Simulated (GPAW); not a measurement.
The system is BN.

```
N B
1.0
     4.88009    0.00000    0.00000
     0.00000    2.59146    0.00000
     0.00000    0.00000    4.29205
N B
4 4
Direct
  0.32113 0.75000 0.10649
  0.67887 0.25000 0.89351
  0.17887 0.25000 0.60649
  0.82113 0.75000 0.39351
  0.34041 0.25000 0.90710
  0.15959 0.75000 0.40710
  0.84041 0.25000 0.59290
  0.65959 0.75000 0.09290
```

Measurements of this composition are mostly on another form, of space group No. 194.

* Program: GPAW 26.7.0
* Task: single point
* Functional: PBE
* Potentials or basis: GPAW PAW data sets (gpaw-data 1.2.1)
* Cutoff: 800 eV
* Basis: pw
* k mesh: 6 × 10 × 6
* Occupations: fermi-dirac, width 0.05 eV
* Spin: no spin polarisation

On this cell: pressure -1.2 GPa; largest force 0.060 eV/Å; band gap on the k mesh 5.68 eV, indirect (least direct gap 6.27 eV).

The same run follows on a disturbed copy (atoms moved at random, drawn with an rms of 0.05 Å):

```xyz
8
Lattice="4.8801 0.0000 0.0000 0.0000 2.5915 0.0000 0.0000 0.0000 4.2920" Properties=species:S:1:pos:R:3 pbc="T T T"
N     1.5946    1.9825    0.4465
N     3.3191    0.6172    3.8446
N     0.8995    0.6801    2.5970
N     4.0528    1.9464    1.6882
B     1.6226    0.6780    3.9185
B     0.7678    1.8932    1.7853
B     4.1512    0.7253    2.5279
B     3.2351    1.9702    0.4291
```

Q: What does the disturbed cell give?

A: The energy moves by +49.8 meV/atom; pressure 1.6 GPa; largest force 3.300 eV/Å; band gap on the k mesh 5.33 eV, indirect (least direct gap 5.78 eV).

Forces in eV/Å, atoms in the order of the input:
```
N   -1.145 -0.735  1.653
N    0.641  1.692 -0.554
N   -0.170 -1.597  1.082
N   -0.524  1.288 -0.175
B    1.379  0.119 -0.517
B    1.141  2.487 -1.845
B   -1.113 -2.233  1.584
B   -0.208 -1.021 -1.227
```

Stress tensor (GPa, compression positive):
```
 1.23  0.58  2.30
 0.58  3.88 -6.63
 2.30 -6.63 -0.42
```

A k mesh can miss the band edges.

Of two timed runs behind this (PBE single point; inputs of 8 atoms), the shorter took 8.9 min of wall time and the longer 9.2 min, on one thread of Intel Xeon at 2.5 GHz (Skylake/Cascade Lake). The hosts were shared with other jobs, which can slow a run.
